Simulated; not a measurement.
# LiAlO2: the cost of one run

Method: DFT PBE, scalar-relativistic, plane waves, PAW.

**1. Starting point**

Symmetry: R-3m, No. 166, trigonal system. Conventional cell: a = 2.793 Å, b = 2.793 Å, c = 14.117 Å, α = 90.00°, β = 90.00°, γ = 120.00°. Li (site symmetry -3m) has 6 O at 2.09 Å as nearest neighbours. Around Al (site symmetry -3m) lie 6 O at 1.91 Å. Around O (site symmetry 3m) lie 3 Al at 1.91 Å and 3 Li at 2.09 Å.

Structure file:

```xyz
4
Lattice="1.3966 0.8063 4.7057 -1.3966 0.8063 4.7057 0.0000 -1.6127 4.7057" Properties=species:S:1:pos:R:3 pbc="T T T"
Li    0.0000    0.0000    0.0000
Al    0.0000    0.0000    7.0585
O     0.0000    0.0000    3.3684
O     0.0000    0.0000   10.7486
```

The structure comes from the Materials Project (structure only).

**2. Another functional, on a distorted cell: LDA**

What differs from the listed cell: strain xx, yy, zz, yz, xz, xy = -1.2, -1.2, -1.2, +0.0, +0.0, +0.0 %.

The input, input.yaml:

```yaml
crystal:
  lattice:
    - [1.3804291144, 0.7969911208, 4.6511311926]
    - [-1.3804291144, 0.7969911208, 4.6511311926]
    - [0.0, -1.5939822416, 4.6511311926]
  atoms:
    - { symbol: Li, position: [0.0, 0.0, 0.0] }
    - { symbol: Al, position: [0.5, 0.5, 0.5] }
    - { symbol: O, position: [0.23860672, 0.23860672, 0.23860672] }
    - { symbol: O, position: [0.76139328, 0.76139328, 0.76139328] }
basis:
  ecutwfc: 420
kpoints:
  mp_grid: { grid: [9, 9, 9] }
hamiltonian:
  xc: lda
scf:
  occupations: { method: gaussian, width: 0.02 }
output:
  forces: true
  stress: true
  eigenvalues: true
  populations: true
```

The run is started by

```bash
dft run input.yaml --threads 1 --pin off --max-ram 1331MiB --backend cpu --events-out ev --progress --plain --runs-dir out
```

What time and memory should one allow on 1 thread of an Arm CPU, shared host?

About 4.8 s, with a peak of 0.3 GiB.
